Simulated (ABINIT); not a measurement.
# HfTe2 (P-3m1) in ABINIT: further runs, part 2 of 2

ABINIT 10.8.3 (patched build).

## (3) Band structure, rPW86PBE

The input, run.abi:

```
ndtset 2

pp_dirpath "./"
pseudos "Hf.GGA_PBE-JTH.xml, Te.GGA_PBE-JTH.xml"

acell 7.5445428678 7.5445428679 13.2892395309
rprim
     1.0000000000     0.0000000000     0.0000000000
    -0.5000000000     0.8660254038     0.0000000000
     0.0000000000     0.0000000000     1.0000000000
ntypat 2
znucl 72 52
natom 3
typat 1 2 2
xred
     0.0000000000     0.0000000000     0.0000000000
     0.6666666667     0.3333333333     0.7526993500
     0.3333333333     0.6666666667     0.2473006500

ecut 17.0
pawecutdg 34.0

ixc -144130

occopt 3
tsmear 0.05 eV

nstep 100

iomode 3
prtwf 0
prteig 0
prtebands 0
enunit 1
prtden1 1

kptopt1 1
ngkpt1 8 8 4
nshiftk1 1
shiftk1 0.0 0.0 0.0
nband1 16
tolvrs1 1.0e-9

iscf2 -2
getden2 1
nband2 20
nbdbuf2 2
tolwfr2 1.0e-12
kptopt2 -7
ndivsm2 8
prteig2 1
prtvol2 -3
kptbounds2
     0.0000000000     0.0000000000     0.0000000000
     0.5000000000     0.0000000000     0.0000000000
     0.3333333333     0.3333333333     0.0000000000
     0.0000000000     0.0000000000     0.0000000000
     0.0000000000     0.0000000000     0.5000000000
     0.5000000000     0.0000000000     0.5000000000
     0.3333333333     0.3333333333     0.5000000000
     0.0000000000     0.0000000000     0.5000000000
```

Potentials or basis: JTH PAW PBE v2.0.

Launch:

```bash
> abinit run.abi > log 2>&1
```

Hardware: 1 thread of Arm Neoverse V1, shared host.

It converged, with:

```
Free energy                                           : -1817.9212 eV
Largest force                                         : 0.509 eV/Å
Band gap on the k mesh                                : none (metal or under the smearing width)
Valence electrons inside the program's atomic spheres : Hf 9.36; Te 3.20
```

Forces in eV/Å, atoms in the order of the input:
```
Hf   0.000  0.000  0.000
Te   0.000  0.000 -0.509
Te   0.000  0.000  0.509
```

Levels at the corners of the path, in eV from the Fermi level:
| point | band 10 | band 11 | band 12 | band 13 | band 14 | band 15 |
| --- | --- | --- | --- | --- | --- | --- |
| Γ | -0.28 | 0.24 | 0.24 | 0.84 | 0.85 | 0.85 |
| M | -2.36 | -2.26 | -1.31 | 0.11 | 2.29 | 2.30 |
| K | -2.38 | -2.38 | -2.30 | 1.37 | 2.27 | 2.27 |
| Γ | -0.28 | 0.24 | 0.24 | 0.84 | 0.85 | 0.85 |
| A | -2.22 | 0.11 | 0.11 | 0.83 | 0.83 | 1.33 |
| L | -2.39 | -1.35 | -1.08 | -0.08 | 2.28 | 2.32 |
| H | -2.74 | -2.06 | -2.06 | 1.47 | 1.80 | 1.80 |
| A | -2.22 | 0.11 | 0.11 | 0.83 | 0.83 | 1.33 |

Caveat: the PAW data sets were made with another functional, which shifts forces and pressure a little; spin-orbit coupling is left out, which moves the levels of the heavy elements.

## (4) Band structure, SOGGA

run.abi, as its differences from that of step 3:

```diff
@@ -1,3 +1,5 @@
+# Datasets: ground state, then fixed potential
 ndtset 2
 
+# Pseudopotentials
 pp_dirpath "./"
@@ -5,7 +7,8 @@
 
-acell 7.5445428678 7.5445428679 13.2892395309
+# Structure
+acell 3*1.0 Angstrom
 rprim
-     1.0000000000     0.0000000000     0.0000000000
-    -0.5000000000     0.8660254038     0.0000000000
-     0.0000000000     0.0000000000     1.0000000000
+     3.9924001523     0.0000000000     0.0000000000
+    -1.9962000762     3.4575199540     0.0000000000
+     0.0000000000     0.0000000000     7.0323627100
 ntypat 2
@@ -19,2 +22,3 @@
 
+# Plane-wave basis
 ecut 17.0
@@ -22,9 +26,13 @@
 
-ixc -144130
+# Exchange and correlation
+ixc -150130
 
+# Bands and occupations
 occopt 3
-tsmear 0.05 eV
+tsmear 0.00183747
 
+# SCF cycle
 nstep 100
 
+# Output
 iomode 3
@@ -33,5 +41,5 @@
 prtebands 0
-enunit 1
 prtden1 1
 
+# Dataset 1
 kptopt1 1
@@ -43,2 +51,3 @@
 
+# Dataset 2: bands along G-M-K-G-A-L-H-A
 iscf2 -2
@@ -49,5 +58,4 @@
 kptopt2 -7
-ndivsm2 8
+ndivsm2 5
 prteig2 1
-prtvol2 -3
 kptbounds2
```

Potentials or basis: JTH PAW PBE v2.0.

Launch:

```bash
> abinit run.abi > log 2>&1
```

run.abo:

```text
.Version 10.8.3 of ABINIT
 DATASET    1 : space group P-3 m 1 (#164); Bravais hP (primitive hexag.)
================================================================================
 Values of the parameters that define the memory need for DATASET  1.
     intxc =       0    ionmov =       0      iscf =      17    lmnmax =      18
     lnmax =       6     mgfft =      50  mpssoang =       3    mqgrid =    3489
     natom =       3  nloc_mem =       2    nspden =       1   nspinor =       1
    nsppol =       1      nsym =      12    n1xccc =       1    ntypat =       2
    occopt =       3   xclevel =       2
       mpw =        2206          nfft =       45000          nkpt =          35
 PAW method is used; the additional fine FFT grid is defined by:
   mgfftf=        72    nfftf =    115200
================================================================================
================================================================================

 DATASET    2 : space group P-3 m 1 (#164); Bravais hP (primitive hexag.)
[... 1117 lines left out ...]

== END DATASET(S) ==============================================================
================================================================================

 -outvars: echo values of variables after computation  --------
            acell      1.8897261259E+00  1.8897261259E+00  1.8897261259E+00 Bohr
           etotal1    -6.6747154874E+01
            fcart1     2.3793314528E-29  2.8847860750E-28  3.6140072416E-20
                       1.6655320170E-28  1.2363368893E-28  6.3205838868E-04
                      -1.9034651622E-28 -4.1211229643E-28 -6.3205838868E-04
            rprim      3.9924001523E+00  0.0000000000E+00  0.0000000000E+00
                      -1.9962000762E+00  3.4575199540E+00  0.0000000000E+00
                       0.0000000000E+00  0.0000000000E+00  7.0323627100E+00
           strten1     1.1511952949E-04  1.1511952913E-04  5.3046444359E-05
                       0.0000000000E+00  0.0000000000E+00  2.5493499311E-13
           xangst      0.0000000000E+00  0.0000000000E+00  0.0000000000E+00
                       1.9962000761E+00  1.1525066513E+00  5.2932548408E+00
                      -3.3333838528E-11  2.3050133027E+00  1.7391078692E+00
             xred      0.0000000000E+00  0.0000000000E+00  0.0000000000E+00
                       6.6666666667E-01  3.3333333333E-01  7.5269935000E-01
                       3.3333333333E-01  6.6666666667E-01  2.4730065000E-01
 Calculation completed.
```

Hardware: 1 thread of Arm Neoverse V1, shared host.

What came out:

- Free energy: -1816.2826 eV
- Largest force: 0.033 eV/Å
- Band gap on the k mesh: none (metal or under the smearing width)
- Valence electrons inside the program's atomic spheres: Hf 9.34; Te 3.17

Forces on the atoms (eV/Å):
```
Hf   0.000  0.000  0.000
Te   0.000  0.000  0.033
Te   0.000  0.000 -0.033
```

Levels at the corners of the path, in eV from the Fermi level:
```tsv
point	band 10	band 11	band 12	band 13	band 14	band 15
Γ	-0.20	0.34	0.34	0.87	0.92	0.92
M	-2.34	-2.17	-1.26	0.11	2.40	2.42
K	-2.34	-2.34	-2.30	1.41	2.37	2.37
Γ	-0.20	0.34	0.34	0.87	0.92	0.92
A	-2.13	0.21	0.21	0.90	0.90	1.36
L	-2.29	-1.33	-1.03	-0.08	2.41	2.42
H	-2.74	-1.98	-1.98	1.52	1.86	1.86
A	-2.13	0.21	0.21	0.90	0.90	1.36
```

Caveat: the PAW data sets were made with another functional, which shifts forces and pressure a little; spin-orbit coupling is left out, which moves the levels of the heavy elements.

## (5) Summary

```csv
task,level,potentials or basis,cutoff (eV),fine-grid cutoff,gap on the mesh (eV),largest force (eV/Å)
equation of state,LDA,JTH PAW LDA v2.0,327,653.073 eV,-,-
band structure,rPW86PBE,JTH PAW PBE v2.0,463,925.187 eV,none,0.51
band structure,SOGGA,JTH PAW PBE v2.0,463,925.187 eV,none,0.03
```

Alike in all rows: no spin polarisation; cell as given; k mesh 8 × 8 × 4; smearing fermi-dirac 0.05 eV.

Caveats: the PAW data sets were made with another functional, which shifts forces and pressure a little (some runs); spin-orbit coupling is left out, which moves the levels of the heavy elements (some runs); pressures at fixed basis lie under the slope of the energies (some runs).

Absolute energies hang on the potentials; compare differences alone.
